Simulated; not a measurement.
Here is a calculation.

input.yaml

```yaml
crystal:
  lattice:
    - [3.735328, 0.0, 0.0]
    - [0.0, 3.735328, 0.0]
    - [0.0, 0.0, 3.735328]
  atoms:
    - { symbol: Gd, position: [0.0, 0.0, 0.0], spin: -2.12 }
    - { symbol: Al, position: [0.5, 0.5, 0.5] }
    - { symbol: O, position: [0.5, 0.5, 0.0] }
    - { symbol: O, position: [0.5, 0.0, 0.5] }
    - { symbol: O, position: [0.0, 0.5, 0.5] }
hamiltonian:
  xc: pbesol
  pseudopotentials: { kind: paw }
magnetization:
  spin_polarized: true
kpoints:
  mp_grid: { grid: [7, 7, 7] }
scf:
  occupations: { method: fermi_dirac, width: 0.05 }
output:
  forces: true
  stress: true
  eigenvalues: true
  write_density: true
  write_potential: true
  elf: true
  volumetric_format: npy
```

Potentials or basis: built-in PAW.

Launch:

```bash
$ dft run input.yaml --threads 2 --pin off --max-ram 5632MiB --backend cpu --events-out ev --progress --plain --runs-dir out
```

**Question.** What does it give for the site moments?

**Answer.** Gd -6.88; Al +0.00; O -0.01 μB.

**Question.** What does it give for the pressure?

**Answer.** -6.2 GPa.

**Question.** What does it give for the net moment?

**Answer.** -7.00 μB per cell.

**Question.** Estimate the absolute moment.

**Answer.** 7.00 μB per cell.

Caveat: odd divisions of the mesh miss points on the zone boundary, where band edges often lie, so the gap on the mesh can be too wide; the pressure holds a Pulay correction of +0.8 GPa for the finite cutoff; spin-orbit coupling is left out, which moves the levels of the heavy elements; a cell with one magnetic atom can't hold antiferromagnetic order, which such compounds often take; without U or exact exchange the f levels are misplaced, which can shift volumes; the PAW data sets come from PBE, with cores solved anew for the run's functional, which leaves a small shift of forces and pressure. The state reached can hang on the start; a lower one may exist.

The PBEsol single point behind this (5 atoms in its input) needed 3 s of wall time on 2 threads of Arm Neoverse V2, with a peak memory of 0.38 GiB. The host was shared, so the time is rough. The program was a development build.
